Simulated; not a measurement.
# A run on Co$_{3}$W that went wrong

Intended: Co$_{3}$W, r2SCAN, plane waves and PAW. The input:

```yaml
crystal:
  lattice:
    - [3.5668730067, 0.0, 0.0]
    - [0.0, 3.5668730067, 0.0]
    - [0.0, 0.0, 3.5668730067]
  atoms:
    - { symbol: Co, position: [0.5, 0.5, 0.0], spin: -0.53 }
    - { symbol: Co, position: [0.5, 0.0, 0.5], spin: -0.53 }
    - { symbol: Co, position: [0.0, 0.5, 0.5], spin: -0.53 }
    - { symbol: W, position: [0.0, 0.0, 0.0], spin: 0.2 }
basis:
  ecutwfc: 500
kpoints:
  mp_grid: { grid: [12, 12, 12] }
hamiltonian:
  xc: optb88
scf:
  occupations: { method: gaussian, width: 0.1 }
output:
  forces: true
  stress: true
  eigenvalues: true
  populations: true
magnetization:
  spin_polarized: true
```

Command:

```bash
dft run input.yaml --threads 1 --pin off --max-ram 2560MiB --backend cpu --events-out ev --progress --plain --runs-dir out
```

From the log:

```text
Error: YAML parse error: error: line 16 column 7: hamiltonian.xc: unknown variant `optb88`, expected one of `lda`, `lda-pw`, `pw92`, `pbe`, `pbesol`, `rpbe`, `revpbe`, `blyp`, `pbe0`, `revpbe0`, `b3lyp`, `b3lyp5`, `hse06`, `wpbeh`, `hiss`, `lc_wpbe`, `cam_b3lyp`, `hf`, `r2scan`, `r2scanh`, `r2scan0`, `r2scan50`
  --> <input>:16:7
   |
14 |   mp_grid: { grid: [12, 12, 12] }
15 | hamiltonian:
16 |   xc: optb88
   |       ^ hamiltonian.xc: unknown variant `optb88`, expected one of `lda`, `lda-pw`, `pw92`, `pbe`, `pbesol`, `rpbe`, `revpbe`, `blyp`, `pbe0`, `revpbe0`, `b3lyp`, `b3lyp5`, `hse06`, `wpbeh`, `hiss`, `lc_wpbe`, `cam_b3lyp`, `hf`, `r2scan`, `r2scanh`, `r2scan0`, `r2scan50`
17 | scf:
18 |   occupations: { method: gaussian, width: 0.1 }
   |
```

Question: What is wrong, and how is it cured?

Answer: The fault is a functional's name that the program doesn't know. The name isn't in the program's list. The cure is a listed name.

Fix (which also takes the starting moments of the reference run):

```diff
 crystal:
   atoms:
-    - { symbol: Co, position: [0.5, 0.5, 0.0], spin: -0.53 }
-    - { symbol: Co, position: [0.5, 0.0, 0.5], spin: -0.53 }
-    - { symbol: Co, position: [0.0, 0.5, 0.5], spin: -0.53 }
-    - { symbol: W, position: [0.0, 0.0, 0.0], spin: 0.2 }
+    - { symbol: Co, position: [0.5, 0.5, 0.0], spin: -0.54 }
+    - { symbol: Co, position: [0.5, 0.0, 0.5], spin: -0.54 }
+    - { symbol: Co, position: [0.0, 0.5, 0.5], spin: -0.54 }
+    - { symbol: W, position: [0.0, 0.0, 0.0], spin: 0.21 }
 hamiltonian:
-  xc: optb88
+  xc: r2scan
```

With the mended input the run converges and gives no gap, a pressure of -0.55 GPa.

The mended run took 2.5 min on 1 thread of Intel(R) Xeon(R) Processor @ 2.50GHz (Skylake/Cascade Lake) (shared host), peak memory 0.7 GiB.